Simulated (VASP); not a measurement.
A run of VASP 6.6.1 is set up as follows.

File INCAR:

```
SYSTEM = WS2
  PREC = Accurate
  ENCUT = 600
  EDIFF = 1E-7
  ISMEAR = 0
  SIGMA = 0.03
  LREAL = .FALSE.
  LASPH = .TRUE.
  NELM = 80
  ALGO = Normal
  ISIF = 3
  LWAVE = .FALSE.
  LCHARG = .FALSE.
  GGA = PE
  IVDW = 12
  IBRION = 2
  NSW = 90
  EDIFFG = -0.005
  LATTICE_CONSTRAINTS = .TRUE. .TRUE. .FALSE.
  KPAR = 4
```

The input KPOINTS:

```
Automatic mesh
0
G
  12 12 1
  0 0 0
```

The input POSCAR:

```
WS2                                     
1.0
    3.1575363879     -0.0000000000      0.0000000000
   -1.5787681940      2.7345067214      0.0000000000
    0.0000000000      0.0000000000     27.3750000000
  S               W             
     4     2
Direct
     0.3333333300000021    0.6666666699999979    0.3313718143225251
     0.3333333300000021    0.6666666699999979    0.4464472773933033
     0.6666666699999979    0.3333333300000021    0.5535527226066964
     0.6666666699999979    0.3333333300000021    0.6686281856774750
     0.6666666699999979    0.3333333300000021    0.3889382555978850
     0.3333333300000021    0.6666666699999979    0.6110617444021148
```

Potentials or basis: VASP PAW PBE potentials, release 64 (S, W_sv).

The run is started by

```sh
$ cat potpaw_PBE.64/S/POTCAR potpaw_PBE.64/W_sv/POTCAR > POTCAR
$ mpirun -np 4 vasp_std > vasp.out
```

Problem. What does it give for the relaxed volume?

Solution. 39.38 Å³/atom.

Problem. Predict the dispersion energy per atom.

Solution. -0.370 eV.

Problem. Estimate the space group after relaxing (to 0.05 Å).

Solution. P-3m1 (No. 164).

Problem. Predict the relaxed cell.

Solution. a = 3.157 Å, b = 3.157 Å, c = 27.375 Å, α = 90.00°, β = 90.00°, γ = 120.00°.

Forces in eV/Å, atoms in the order of the input:
```
S    0.000  0.000  0.001
S    0.000  0.000 -0.003
S    0.000  0.000  0.003
S    0.000  0.000 -0.001
W    0.000  0.000 -0.002
W    0.000  0.000  0.002
```

The PBE+D3(BJ) cell relaxation behind this (6 atoms in its input) needed 2.3 min of wall time on 4 MPI ranks of Intel Xeon 6975P-C (Granite Rapids). The host was shared with other jobs, which can slow a run.
